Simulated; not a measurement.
Na2SO4, one structure, two calculations

Cell: a computed structure from the Materials Project (it need not be an observed phase).

Space group Cmcm (No. 63); a = 5.5688, b = 8.8280, c = 6.9012 Å.

```
site  Wyckoff  site symmetry       x       y       z
 Na1       4c            m2m  0.5000  0.3103  0.2500
 Na3       4b          2/m..  0.5000  0.0000  0.0000
   S       4c            m2m  0.5000  0.6500  0.2500
  O7       8f            m..  0.5000  0.2540  0.5765
 O11       8g            ..m  0.2165  0.0514  0.2500
```

One atom of each set is listed; the run and its k-mesh use a cell of 14 atoms with edges of 5.22, 5.22, 6.90 Å.

First run. Computed with an electronic-structure code: DFT, PBE, plane waves and PAW, scalar-relativistic, 420 eV cutoff, Γ-centred 5×5×3 k-points, Fermi–Dirac smearing 0.02 eV.

| site | V_zz (10²¹ V/m²) | η |
| --- | --- | --- |
| Na1 | -1.36 | 0.61 |
| Na3 | -0.42 | 0.12 |
| S | -0.55 | 0.36 |
| O7 | 12.73 | 0.03 |
| O11 | 12.87 | 0.09 |

Second run. The same atoms and settings, except that the functional is r2SCAN and the cutoff is 500 eV.

Question: Given the first result, estimate the second.

Answer: 

| site | V_zz | η | change of V_zz |
| --- | --- | --- | --- |
| Na1 | -1.46 | 0.63 | -0.10 |
| Na3 | -0.44 | 0.11 | -0.02 |
| S | -0.56 | 0.50 | -0.01 |
| O7 | 13.13 | 0.03 | +0.40 |
| O11 | 13.29 | 0.09 | +0.42 |

The largest change of V_zz is on O11, from 12.87 to 13.29. In per cent, |V_zz| changes by +8 on Na, +3 on S, +3 on O (all sites that start above 0.5).

For the first run: At this cell the PBE pressure is 7 GPa, so with PBE the cell would grow if it were relaxed. The entry's cell may itself be off. The largest force is 0.9 eV/Å, so the atoms aren't at the calculated equilibrium and relaxing them would move these values.
For the second run: The largest force is 0.3 eV/Å, so the atoms aren't at the calculated equilibrium and relaxing them would move these values.

Run times: of two timed runs behind this (inputs of 14 atoms), the shorter needed 12 s of wall time and the longer 22 s, on one thread of Intel Xeon Platinum 8488C (Sapphire Rapids). Launch command: `dft run input.yaml --threads 1 --pin off --max-ram 2560MiB --backend cpu --events-out ev --progress --plain --runs-dir out`. The hosts were shared with other jobs. The program was a development build.
